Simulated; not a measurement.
A crystal relaxed with r2SCAN in a PAW code has space group P-3m1 (No. 164) and a = 3.006 Å, c = 7.343 Å.

```json
{"atom": "Mg", "site": "1a", "x": "0.0000", "y": "0.0000", "z": "0.0000"}
{"atom": "Zn", "site": "2d", "x": "0.3333", "y": "0.6667", "z": "0.6683"}
{"atom": "Xx", "site": "2d", "x": "0.3333", "y": "0.6667", "z": "0.1614"}
{"atom": "Xx", "site": "1b", "x": "0.0000", "y": "0.0000", "z": "0.5000"}
```

With r2SCAN the gap is 2.62 eV and direct, at Γ. With HSE06 the gap is 3.76 eV and direct, at Γ. The PBE gap is direct at Γ: 1.97 eV. Meshes: r2SCAN 12×12×4, HSE06 6×6×2, PBE 12×12×4. r2SCAN's ε∞ is 4.1 along x and y, 4.0 along z.

Problem. Which element is Xx?
A. O
B. S
C. Se
D. Te

Solution. A. Xx is O: a 6-atom cell of MgZn2O3 (P-3m1) from a materials database. Mg has 6 O at 2.10 Å; Zn has 6 O at 2.13–2.14 Å; O has 3 Mg at 2.10 Å and 3 Zn at 2.14 Å; O has 6 Zn at 2.13 Å.

Calculated for a static, non-magnetic cell.

The meshes of the hybrids are coarse, so their gaps aren't converged to the digits shown.

Timing: 7 timed runs behind this (inputs of 6 atoms) took 3 s to 2.7 min of wall time each (median 18 s), on 4 threads of Arm Neoverse V1. Among them: PBE band structure, 3 s; HSE06 single point, 31 s. Each time covers all that its run computed. The hosts were shared, and the program was a development build.
